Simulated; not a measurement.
## Bands of CdSe

```
Cd Se
1.0
     4.29850    0.00000    0.00000
    -2.14925    3.72261    0.00000
     0.00000    0.00000    7.01520
Cd Se
2 2
Cartesian
  2.1492 1.2409 0.0000
  0.0000 2.4817 3.5076
  2.1492 1.2409 2.6307
  0.0000 2.4817 6.1383
```

Atoms are numbered in the order listed.

The cell is COD entry 9011664, as deposited and not checked against the literature; nothing was relaxed. Its inner coordinates are ideal values, not refined ones.

Theory: DFT, PBE, all-electron LAPW, scalar-relativistic.

Sampling and basis: a Γ-centred 7×7×4 k mesh, Fermi–Dirac smearing of 0.02 eV, basis error target 0.5 meV/atom, no spin polarisation.

Points in fractions of the reciprocal vectors of this cell: Γ (0, 0, 0), M (0.5, 0, 0), K (0.333, 0.333, 0), A (0, 0, 0.5), L (0.5, 0, 0.5), H (0.333, 0.333, 0.5). The path joins them by straight lines in the order Γ–M–K–Γ–A–L–H–A–L; legs that retrace an earlier one aren't tabulated. Energies are in eV from the top of the valence band.

(1) Is there a gap, and where are the band edges?

(2) List the levels between -14 and 8 eV at the symmetry points.

## Answers

(1) 0.67 eV, direct at Γ.

(2) 
Γ: -12.61, -12.23, -7.94, -7.92 (×2), -7.85 (×2), -7.59 (×2), -7.53 (×2), -7.26, -4.40, -0.77 (×2), -0.05, 0.00 (×2), 0.67, 2.22, 5.87 (×2), 6.15, 7.04 (×2), 7.70
M: -12.24, -12.12, -7.85, -7.84, -7.70, -7.68 (×2), -7.62, -7.54, -7.50, -7.29, -7.16, -4.22, -3.65, -2.67, -1.86, -1.35, -0.75, 3.22, 3.34, 4.77, 6.14, 6.45, 7.70, 7.95
K: -12.15 (×2), -7.87, -7.74 (×2), -7.69, -7.60 (×2), -7.58, -7.54, -7.14 (×2), -3.81 (×2), -3.06, -1.89 (×2), -1.68, 4.21, 4.79 (×2), 7.02, 7.12 (×2), 7.73 (×2)
A: -12.42 (×2), -7.89 (×4), -7.74 (×2), -7.56 (×4), -2.67 (×2), -0.40 (×4), 2.38 (×2), 5.85 (×2), 6.27 (×4)
L: -12.17 (×2), -7.82 (×2), -7.76 (×2), -7.62 (×2), -7.53 (×2), -7.24 (×2), -4.22 (×2), -1.37 (×2), -1.35 (×2), 2.94 (×2), 4.87 (×2), 7.72 (×2), 7.93 (×2)
H: -12.14 (×2), -7.78 (×2), -7.77 (×2), -7.59 (×2), -7.58 (×2), -7.13 (×2), -4.12 (×2), -2.44 (×2), -1.14 (×2), 3.76 (×2), 5.80 (×2), 6.26 (×2)

Cost: the run behind this (4 atoms in its input) needed 3.1 min of wall time on one thread of Arm Neoverse V1, with a peak memory of 0.55 GiB. Launch command: `dft run input.yaml --threads 1 --pin off --max-ram 4096MiB --backend cpu --events-out ev --progress --plain --runs-dir out`. The host was shared, and the program was a development build.
